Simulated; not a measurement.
**One structure, 4 elements: InP, InAs, InSb, InBi**

Plane-wave DFT with scalar-relativistic PAW potentials, cutoff 500 eV, Γ-centred meshes chosen by cell and gap, Gaussian smearing with energies taken to zero width. Every cell was relaxed (cell and atoms) in a run of its own, within the symmetry of its start. Functional: r2SCAN.

All members share space group F-43m and the same sites; only the element on one set of sites changes (P, As, Sb, Bi). Members needn't be the stable form of their composition. Energies over the elements, where given, are against the elements' standard states in the same functional (H₂, N₂, O₂ and halogens uncorrected, Hg as a solid). The first member:

Space group F-43m (No. 216). a = 5.907 Å, b = 5.907 Å, c = 5.907 Å, α = 90.00°, β = 90.00°, γ = 90.00°
```tsv
atom	site	symmetry	x	y	z
In	4a	-43m	0.0000	0.0000	0.0000
P	4c	-43m	0.2500	0.2500	0.2500
```

| compound | V (Å³/atom) | a (Å) | gap on mesh (eV) | energy over elements (eV/atom) |
| --- | --- | --- | --- | --- |
| InP | 25.77 | 5.907 | 1.03 | -0.378 |
| InSb | 35.21 | 6.555 | 0.00 | -0.249 |
| InBi | 38.56 | 6.757 | 0.00 | -0.087 |

Problem. Predict the member with As.

Solution. V (Å³/atom) 28.47, a (Å) 6.107, gap on mesh (eV) 0.09, energy over elements (eV/atom) -0.388. Interpolating linearly in period between P and Sb would give 30.49 Å³/atom (7.1 % too large), with -0.313 eV/atom over the elements. Over the whole series the volume grows at each step down the group; a gap opens only for P (gaps under about 0.1 eV aren't resolved; a zero can be real, or an error of the semilocal functional, which closes small gaps); binding against the elements is strongest for As.

Spin-orbit coupling is left out, which matters for the bands of heavy elements. For Tl, Pb and Bi spin-orbit coupling shifts energies too.

Cost: 9 timed runs behind this took 4.5 to 98 s of wall time each (median 40 s), on 1 to 8 threads of various AMD EPYC, Arm Neoverse and Intel Xeon processors (where recorded). Launch command of the longest: `dft run input.yaml --threads 1 --pin off --max-ram 2560MiB --backend cpu --events-out ev --progress --plain --runs-dir out`. Some hosts were shared, and the program was a development build.
